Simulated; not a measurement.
The system is NbRh.

```
CELL_PARAMETERS angstrom
2.84200 0.00000 0.00000
0.00000 2.84200 0.00000
0.00000 0.00000 3.80900
ATOMIC_POSITIONS crystal
Rh 0.50000 0.50000 0.50000
Nb 0.00000 0.00000 0.00000
```

```yaml
Program: an electronic-structure code
Task: relaxation of cell and atoms
Functional: revPBE
Potentials_or_basis: built-in PAW
Cutoff: "420 eV (not typed: the program's choice for these potentials)"
k_mesh: 9 × 9 × 7
Occupations: fermi-dirac, width 0.05 eV
Spin: no spin polarisation
```

At the start: volume 15.38 Å³/atom.

Where does the relaxation end?

It ends after 4 steps and the volume is 16.04 Å³/atom (+4.3 %); space group P4/mmm (No. 123, to 0.05 Å).

Step by step:
| step | energy change (eV) | largest force (eV/Å) | volume (Å³) |
| --- | --- | --- | --- |
| 1 | 0.0000 | 0.0000 | 30.77 |
| 2 | -0.0415 | 0.0000 | 32.13 |
| 3 | -0.0416 | 0.0000 | 32.08 |
| 4 | -0.0422 | 0.0000 | 32.08 |

Final structure:
```
Rh Nb
1.0
     2.86889    0.00000    0.00000
     0.00000    2.86889    0.00000
     0.00000    0.00000    3.89736
Rh Nb
1 1
Cartesian
  1.4344 1.4344 1.9487
  0.0000 0.0000 0.0000
```

Caveat: the plane-wave basis is chosen anew once the cell has moved, so the energies of steps on either side of that aren't comparable; the PAW data sets come from PBE, with cores solved anew for the run's functional, which leaves a small shift of forces and pressure.

Timing: a run of the revPBE cell relaxation behind this (2 atoms in its input) took 6.5 s of wall time on 2 threads of Arm Neoverse V1, with a peak memory of 0.33 GiB. The command was `dft run input.yaml --threads 2 --pin off --max-ram 5632MiB --backend cpu --events-out ev --progress --plain --runs-dir out`. The host was shared, so the time is rough. The program was a development build.
